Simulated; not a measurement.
LiAlO2: moving Al off its site

LiAlO2, R-3m, a = 2.793 Å, c = 14.117 Å (as given, not relaxed at this level: 7.2 GPa, forces to 0.31 eV/Å). The structure is a Materials Project entry; whether it is the stable form wasn't checked. The program: PBE, PAW, 420 eV, Γ-centred 9×9×9 mesh on 4 atoms, Gaussian smearing 0.05 eV; no spin polarisation.

```xyz
4
Lattice="1.3966 0.8063 4.7057 -1.3966 0.8063 4.7057 0.0000 -1.6127 4.7057" Properties=species:S:1:pos:R:3 pbc="T T T"
Li    0.0000    0.0000    0.0000
Al    0.0000    0.0000    7.0585
O     0.0000    0.0000    3.3684
O     0.0000    0.0000   10.7486
```

Atom 2 (Al) moves by x along the unit vector (1.000, 0.000, 0.000), with its periodic images; all else is held. y is the free energy of the cell over the start, F the force along the path summed over the moved atoms. Symmetry makes y even in x.

| x (Å) | y (meV) | F (eV/Å) |
| --- | --- | --- |
| -0.200 | ? | ? |
| -0.100 | 62.5 | 1.26 |
| 0.000 | 0.0 | 0.00 |
| 0.050 | 15.5 | -0.62 |
| 0.150 | 142.0 | -1.93 |
| 0.175 | 194.6 | -2.28 |

Task: Fit y = c2 x² + c4 x⁴ to the energies of the other rows, give the force constant, and predict energy and force of the missing row.

Result: Least squares on the rows shown. y = 6195.8 x² + 5167.1 x⁴. The force constant is 2 c2 = 12.4 eV/Å², for the cell as given, at 7.2 GPa (for all images moving together, not for a lone atom). The force −dy/dx at the missing row is 2.64 eV/Å (computed 2.64). At x = -0.200 the fit asked for gives 256.1 meV. The run gave 256.1 meV, the same to the digits shown.

Timing: 6 of the runs behind this (PBE single point; inputs of 4 atoms) took 2 to 14 s of wall time each (median 10 s), on 1 to 2 threads (processor not recorded). Launch command of the longest: `dft run input.yaml --threads 1 --pin off --max-ram 1228MiB --backend cpu --events-out ev --progress --plain --runs-dir out`. The program was a development build.
